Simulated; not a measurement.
Smearing, entropy and the zero-width energy in Ta$_{5}$As$_{4}$

These are results of an electronic-structure code, DFT PBE, scalar-relativistic, plane waves, PAW, not measurements.

```
Ta As
1.0
    -4.89875    4.89875    1.71480
     4.89875   -4.89875    1.71480
     4.89875    4.89875   -1.71480
Ta As
5 4
Direct
  0.00000 0.00000 0.00000
  0.63180 0.30500 0.93680
  0.69500 0.63180 0.32680
  0.36820 0.69500 0.06320
  0.30500 0.36820 0.67320
  0.71600 0.05180 0.76780
  0.94820 0.71600 0.66420
  0.28400 0.94820 0.23220
  0.05180 0.28400 0.33580
```

The plane-wave cutoff is 420 eV, the Γ-centred k-mesh is 12×12×12 and the spin treatment is unpolarised.

The same metal under several smearings of width σ, on one mesh. F is the free energy, TS the smearing's entropy term for the cell of 9 atoms, and E = F + TS. Gaussian occupations are ½ erfc[(ε − μ)/σ], and N counts both spins. Spin–orbit coupling is left out, which shifts the bands of heavy elements.

| rule | σ (eV) | F − F(narrowest) (meV/atom) | TS (meV/cell) |
| --- | --- | --- | --- |
| Fermi–Dirac | 0.02 | 0.000 | 3.396 |
| Gaussian | 0.1 | -0.559 | 14.320 |
| Gaussian | 0.3 | -7.383 | 142.183 |
| Gaussian | 0.5 | -21.994 | 425.298 |

Question: For a density of states N (both spins) that is flat over the smeared range, TS = Nσ²/2 (Gaussian) and (π²/3)Nσ² (Fermi–Dirac). What N does each run give?

Answer:
```tsv
rule	σ (eV)	N (states/eV a cell)
Fermi–Dirac	0.02	2.58
Gaussian	0.1	2.86
Gaussian	0.3	3.16
Gaussian	0.5	3.40
```

Equal entropy needs σ_Gauss = π√(2/3) σ_FD = 2.57 σ_FD, so a Fermi–Dirac width acts like a Gaussian one 2.57 times as large. At moderate widths N lies between 2.58 and 3.16. The drift shows structure in the density of states within the smeared window (a rise with width points to a dip at the Fermi level, a fall to a peak or a steep flank), or a mesh too coarse for the narrower widths. At the narrowest widths only the few mesh levels within σ of μ count, so N can scatter there.

Question: To second order F = E0 − TS/2 and E = E0 + TS/2. How well does E0 = (E + F)/2 undo the smearing?

Answer:
```json
{"rule": "Fermi–Dirac", "σ (eV)": "0.02", "F − E0(narrowest) (meV/atom)": "-0.19", "(E + F)/2 − E0(narrowest) (meV/atom)": "0.00"}
{"rule": "Gaussian", "σ (eV)": "0.1", "F − E0(narrowest) (meV/atom)": "-0.75", "(E + F)/2 − E0(narrowest) (meV/atom)": "0.05"}
{"rule": "Gaussian", "σ (eV)": "0.3", "F − E0(narrowest) (meV/atom)": "-7.57", "(E + F)/2 − E0(narrowest) (meV/atom)": "0.33"}
{"rule": "Gaussian", "σ (eV)": "0.5", "F − E0(narrowest) (meV/atom)": "-22.18", "(E + F)/2 − E0(narrowest) (meV/atom)": "1.45"}
```

At Gaussian 0.3 eV the free energy is off by -7.57 meV/atom and the mean by 0.33. What remains is of order σ⁴ plus the mesh error of the narrowest run, which is no exact reference. Forces and stress are derivatives of F, not of E0, so they keep the σ² error.

The apparent density of states rises at every step, from 2.58 to 3.40 states/eV a cell, which suggests that the Fermi level lies in a shallow depression with more states further out. The positive, growing residual in (E + F)/2 fits this: upward curvature of the density of states gives a fourth-order term of that sign. Between the two widest runs, however, the residual grows more slowly than σ⁴, so a simple parabolic dip does not describe the whole window.

The depression probably reflects partial separation of bonding and antibonding states, through Ta 5d–As 4p mixing and Ta–Ta d bonding in this metal-rich arsenide. It cannot deepen into a gap at this composition without a larger cell or spin order, because the primitive cell holds an odd number of valence electrons and spin-degenerate bands must then stay partly filled. Total energies alone do not reveal which orbitals dominate at the Fermi level, or whether the dip helps to stabilise this structure over its competitors.

Timing: 4 timed runs behind this (PBE single point; inputs of 9 atoms) needed 3 to 3.4 min of wall time each, on 2 threads of Intel Xeon at 2.5 GHz (Skylake/Cascade Lake). Launch command: `dft run input.yaml --threads 2 --pin off --max-ram 5120MiB --backend cpu --events-out ev --progress --plain --runs-dir out`. The hosts were shared, and the program was a development build.
